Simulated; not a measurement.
# LaHg across functionals

```
CELL_PARAMETERS angstrom
3.83700 0.00000 0.00000
0.00000 3.83700 0.00000
0.00000 0.00000 3.83700
ATOMIC_POSITIONS crystal
La 0.50000 0.50000 0.50000
Hg 0.00000 0.00000 0.00000
```

Atom numbers follow the list: La1, Hg2.

The cell is COD entry 1523850, as deposited and not checked against the literature; nothing was relaxed.

Spin–orbit coupling is left out, though it moves levels of the heavy atoms by tenths of an eV or more.

One fixed cell is solved with several functionals by PAW with the default files, scalar-relativistically. A positive pressure means that the functional wants a larger cell.

The PAW files were made with PBE; their cores are remade for each functional.

Sampling and basis: a Γ-centred 11×11×11 k mesh, Fermi–Dirac smearing of 0.08 eV, cutoff 420 eV, no spin polarisation.

Cutoffs: PBE 420 eV, LDA 420 eV, PBEsol 420 eV, r²SCAN 500 eV.

```csv
setting,P (GPa),"lowest level at Γ above −25 eV, from the valence-band top or, without a gap, the Fermi level (eV)"
PBE,3.52,-16.50
LDA,-1.90,-16.44
PBEsol,0.07,-16.43
r²SCAN,?,?
```

Q: What belongs in the row "r²SCAN", column "lowest level at Γ above −25 eV, from the valence-band top or, without a gap, the Fermi level (eV)"?

A: -17.38.

Q: Fill in "P (GPa)" for the row "r²SCAN".

A: 2.97.

Run times: 4 timed runs behind this (inputs of 2 atoms) took 4.2 to 11 s of wall time each, on one thread of Intel Xeon 6975P-C (Granite Rapids). Launch command: `dft run input.yaml --threads 1 --pin off --max-ram 2048MiB --backend cpu --events-out ev --progress --plain --runs-dir out`. The hosts were shared with other jobs. The program was a development build.
